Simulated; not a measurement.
NMR crystallography of LuVO4: given against relaxed positions

Start: an entry of the Crystallography Open Database (COD).

```yaml
crystal:
  lattice:
    - [-3.51210, 3.51210, 3.11775]
    - [3.51210, -3.51210, 3.11775]
    - [3.51210, 3.51210, -3.11775]
  atoms:
    - { symbol: Lu, position: [0.75000, 0.25000, 0.50000] }
    - { symbol: Lu, position: [0.00000, 0.00000, 0.00000] }
    - { symbol: V, position: [0.50000, 0.50000, 0.00000] }
    - { symbol: V, position: [0.25000, 0.75000, 0.50000] }
    - { symbol: O, position: [0.51420, 0.32820, 0.18600] }
    - { symbol: O, position: [0.07820, 0.39220, 0.31400] }
    - { symbol: O, position: [0.14220, 0.32820, 0.81400] }
    - { symbol: O, position: [0.07820, 0.76420, 0.68600] }
    - { symbol: O, position: [0.23580, 0.92180, 0.31400] }
    - { symbol: O, position: [0.67180, 0.48580, 0.81400] }
    - { symbol: O, position: [0.60780, 0.92180, 0.68600] }
    - { symbol: O, position: [0.67180, 0.85780, 0.18600] }
```

Atoms are numbered from 1 in the order listed; like atoms form one site, named after its first atom.

Method: Kohn–Sham DFT, PBE, plane waves and PAW, scalar-relativistic, 420 eV cutoff, Γ-centred 5×5×5 k-points, Fermi–Dirac smearing 0.02 eV.

The largest force at the start is 1.1 eV/Å. Relaxing the ions at fixed cell moves them by 0.024 Å at most (atom 6, O) and 0.020 Å rms. End positions:

```
CELL_PARAMETERS angstrom
-3.51210 3.51210 3.11775
3.51210 -3.51210 3.11775
3.51210 3.51210 -3.11775
ATOMIC_POSITIONS crystal
Lu 0.75000 0.25000 0.50000
Lu 0.00000 0.00000 0.00000
V 0.50000 0.50000 0.00000
V 0.25000 0.75000 0.50000
O 0.51274 0.32493 0.18782
O 0.07493 0.38711 0.31218
O 0.13711 0.32493 0.81218
O 0.07493 0.76274 0.68782
O 0.23726 0.92507 0.31218
O 0.67507 0.48726 0.81218
O 0.61289 0.92507 0.68782
O 0.67507 0.86289 0.18782
```

```csv
site,atom,moved (Å),first shell before,first shell after,V_zz before (10²¹ V/m²),η before
Lu,1,0.000,8 O at 2.26–2.43 Å,8 O at 2.24–2.42 Å,12.88,0.00
V,3,0.000,4 O at 1.69 Å,4 O at 1.71 Å,-3.20,0.00
O,5,0.024,1 V at 1.69 Å,1 V at 1.71 Å,-1.99,0.70
```

**Question.** How do the gradients change?

**Answer.** 

```
site  atom  V_zz after  η after  change of V_zz
  Lu     1       14.42     0.00           +1.54
   V     3       -3.31     0.00           -0.11
   O     5       -2.00     0.84           -0.01
```

The largest change of V_zz is on Lu, from 12.88 to 14.42. In per cent, |V_zz| changes by +12 on Lu, +3 on V, +1 on O (all sites that start above 0.5).

Without spin–orbit coupling the gradients at and beside Lu can be off by some per cent, at some sites by more.

Cost: of two timed runs behind this (inputs of 12 atoms), the shorter took 25 s of wall time and the longer 58 s, on one thread of Arm Neoverse V1. Launch command: `dft run input.yaml --threads 1 --pin off --max-ram 2560MiB --backend cpu --events-out ev --progress --plain --runs-dir out`. The hosts were shared, and the program was a development build.
